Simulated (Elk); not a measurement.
# CaS (Oldhamite) under changes of volume

One of the cells (22.979 Å³/atom); the others are scaled copies at fixed shape and fractional positions:

```
Ca S
1.0
     0.00000    2.84300    2.84300
     2.84300    0.00000    2.84300
     2.84300    2.84300    0.00000
Ca S
1 1
Direct
  0.00000 0.00000 0.00000
  0.50000 0.50000 0.50000
```

- Program: Elk 11.2.3 (patched build)
- Functional: PBEsol
- Potentials or basis: APW+lo converged
- rgkmax: 10
- k mesh: 8 × 8 × 8
- Occupations: fermi-dirac, width 0.05 eV
- Spin: no spin polarisation

```csv
volume (Å³/atom),energy over the lowest point (meV/atom),gap on the mesh (eV)
21.600,?,?
22.060,0.43,2.12
22.519,0.00,2.18
22.979,3.07,2.23
23.439,9.28,2.27
23.898,18.31,2.31
24.358,29.89,2.35
```

Question: What does the run at 21.600 Å³/atom give?

Answer: Energy over the lowest point 4.74 meV/atom; gap on the mesh 2.07 eV.

Worked out: A Birch-Murnaghan fit of order 3 (a polynomial in V^(-2/3)) to the other rows has its minimum at 22.34 Å³/atom with B0 = V·E''(V) = 62 GPa and B' = 4.2. It gives 4.76 meV/atom at 21.600 Å³/atom, against the run's 4.74. A parabola through the other rows of the gap, of slope 3.03 eV per unit of ln V there, extrapolates to 2.06 eV, against the run's 2.07.

Energies are extrapolated to zero smearing.

A mesh can miss the band edges.

Cost: 7 timed runs behind this (PBEsol equation of state; inputs of 2 atoms) took 40 to 48 s of wall time each (median 43 s), on 2 threads of Arm Neoverse V1. Launch command: `OMP_NUM_THREADS=2 elk`. The hosts were shared with other jobs, which can slow a run.
